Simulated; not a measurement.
## A trial form of ZrTiN2

Method: DFT PBE, scalar-relativistic, plane waves, PAW. Cutoff 420 eV, Gaussian smearing, Γ-centred meshes. Cell and atoms relax first on a coarse mesh and then on a finer one. In between, the cell is made exact in the group found at 0.06 Å. In metals the finer mesh still leaves noise of several meV/atom or more. The steps can't lower the symmetry of their start. Collinear spin, starting moments Ti 1.0 μB; they died out on the coarse mesh, so the last step has no spin.

Recipe of this trial structure of ZrTiN2: random cell by space group and Wyckoff sites (P6mm, No. 183). The dimensions are guesses.

```yaml
crystal:
  lattice:
    - [3.68957, 0.00000, 0.00000]
    - [-1.84479, 3.19526, 0.00000]
    - [0.00000, 0.00000, 4.69521]
  atoms:
    - { symbol: Zr, position: [0.00000, 0.00000, 0.44011] }
    - { symbol: Ti, position: [0.00000, 0.00000, 0.99650] }
    - { symbol: N, position: [0.33333, 0.66667, 0.90409] }
    - { symbol: N, position: [0.66667, 0.33333, 0.90409] }
```

Formation energies are uncorrected and refer to the elements' standard structures at the same level (N₂ as a molecule).

Q: Where does the relaxation end?

A: The symmetry stays P6mm (No. 183). The volume per atom shrinks by 0.8 %, from 13.8 to 13.7 Å³. The shortest distance goes from 2.08 Å (Zr–Ti) to 1.97 Å (N–N). The ratio c/a of the conventional cell changes by a factor of 1.25. The energy falls by about 1.3 eV/atom (the start's value is from the coarse mesh). The end is written in a standard setting, so origin, axes and order of atoms can differ from the start's. Conventional cell: a = 3.418 Å, c = 5.427 Å. Around Zr lie 6 N at 2.38 Å, 1 Ti at 2.43 Å and 1 Ti at 3.00 Å; Ti has 6 N at 2.26 Å, 1 Zr at 2.43 Å and 1 Zr at 3.00 Å; N is surrounded by 3 N at 1.97 Å, 3 Ti at 2.26 Å and 3 Zr at 2.38 Å.

```
CELL_PARAMETERS angstrom
3.41793 0.00000 0.00000
-1.70896 2.96001 0.00000
0.00000 0.00000 5.42664
ATOMIC_POSITIONS crystal
Zr 0.00000 0.00000 0.57675
Ti 0.00000 0.00000 0.02432
N 0.33333 0.66667 0.82186
N 0.66667 0.33333 0.82186
```

Q: Give its energy and gap.

A: The energy over the elements is +0.27 eV/atom and the gap on the 18×18×10 mesh of the 4-atom cell is 0 eV (a metal).

A positive value: parting into the elements would lower its energy.

The last run used Gaussian smearing of 0.10 eV. Symmetry constrained the relaxation, so the result can be a saddle point. Another cell of ZrTiN2 relaxed alike, in R-3m (a Materials Project cell), lies 1.95 eV/atom lower, so this cell isn't the stable form at this level.

Wall time of the runs with 4 atoms in the input, where recorded: PBE single point, 12 s; PBE cell relaxation (3 runs), 1.7 to 4.8 min each. They ran on one thread of Intel Xeon Platinum 8259CL (Skylake/Cascade Lake). Launch command: `dft run input.yaml --threads 1 --pin off --max-ram 2560MiB --backend cpu --events-out ev --progress --plain --runs-dir out`. Each time covers all that its run computed. The hosts were shared, and the program was a development build.
